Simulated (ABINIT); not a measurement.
Crystal: TlBr.

```
CELL_PARAMETERS angstrom
3.98000 0.00000 0.00000
0.00000 3.98000 0.00000
0.00000 0.00000 3.98000
ATOMIC_POSITIONS crystal
Tl 0.00000 0.00000 0.00000
Br 0.50000 0.50000 0.50000
```

Base run:

| Property | Result |
| --- | --- |
| Program | ABINIT 10.8.3 (patched build) |
| Functional | LDA |
| Potentials or basis | PseudoDojo NC SR LDA v0.4.1 standard |
| Cutoff | 844 eV |
| k mesh | 5 × 5 × 5 |
| Occupations | fermi-dirac, width 0.05 eV |
| Spin | no spin polarisation |

Its results: band gap on the k mesh 2.44 eV, indirect (least direct gap 2.50 eV); pressure -2.8 GPa.

Task: The run is repeated on the same cell with these changes: functional from LDA to PBE; potentials or basis from PseudoDojo NC SR LDA v0.4.1 standard to PseudoDojo NC SR PBE v0.4.1 standard; cutoff from 844 eV to 735 eV. What comes out?

Result: Band gap on the k mesh 2.62 eV, indirect (least direct gap 2.65 eV); pressure 1.1 GPa.

Caveats: spin-orbit coupling is left out, which as a rule narrows the gap of such compounds by several tenths of an eV; an odd mesh through Γ misses points on the zone boundary, where band edges often lie.

Wall times with 2 atoms in the input: PBE single point, 13 s on one thread of Arm Neoverse V1; LDA single point, 24 s on one thread of Intel Xeon at 2.7 GHz. Launch command: `abinit run.abi > log 2>&1`. This isn't a like-for-like benchmark. The hosts were shared with other jobs.
